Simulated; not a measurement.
# How much does the functional matter for the cell of Cu$_{2}$SnHgS$_{4}$?

Start: a database entry of this compound, its volume slightly rescaled.

```xyz
8
Lattice="-2.7737 2.7737 5.3985 2.7737 -2.7737 5.3985 2.7737 2.7737 -5.3985" Properties=species:S:1:pos:R:3 pbc="T T T"
Hg    0.0000    0.0000    0.0000
Sn    0.0000    0.0000    5.3985
Cu    2.7737    0.0000    2.6992
Cu    0.0000    2.7737    2.6992
S     1.3325    1.3325    3.9217
S     1.3325   -1.3325    6.8753
S     1.4412    1.4412   -1.4768
S    -1.3325    1.3325    6.8753
```

Atoms and cell were relaxed at zero pressure with plane-wave PAW DFT (one set of PAW datasets, made under PBE, for all functionals; 420 eV, r2SCAN 500 eV; 6×6×6 Γ-centred mesh, fermi-dirac occupations of width 0.020 eV; no spin polarisation, no spin-orbit coupling, no dispersion correction), keeping the symmetry (I-42m, No. 121).

Question: What cells and energies do LDA, PBEsol, PBE, r2SCAN give?

Answer: The relaxed conventional cells:

| functional | a (Å) | c (Å) | volume (Å³/atom) | formation energy (eV/atom) |
| --- | --- | --- | --- | --- |
| LDA | 5.469 | 10.798 | 20.19 | -0.347 |
| PBEsol | 5.530 | 10.889 | 20.82 | -0.328 |
| PBE | 5.639 | 11.068 | 22.00 | -0.302 |
| r2SCAN | 5.586 | 10.933 | 21.32 | -0.386 |

LDA gives the smallest volume and PBE the largest, 9.0 % more, the usual order, since LDA overbinds and PBE's gradient terms loosen the lattice. PBEsol lies 3.1 % and r2SCAN 5.6 % over LDA. The formation energies span 0.08 eV an atom, lowest under r2SCAN.

Caveats: each relaxation keeps the start's symmetry, so a distorted cell may lie lower; computed cells are at 0 K with fixed nuclei; no spin-orbit coupling, which moves formation energies of heavy elements; formation energies are at zero smearing against the elements' usual phases under the same functional, gases as free molecules, uncorrected.

Run times: 5 timed runs behind this (inputs of 8 atoms) took 42 s to 1.7 min of wall time each (median 48 s), on 2 threads of Intel Xeon Platinum 8488C (Sapphire Rapids). Launch command: `dft run input.yaml --threads 2 --pin off --max-ram 5632MiB --backend cpu --events-out ev --progress --plain --runs-dir out`. The hosts were shared, so the times are rough. The program was a development build.
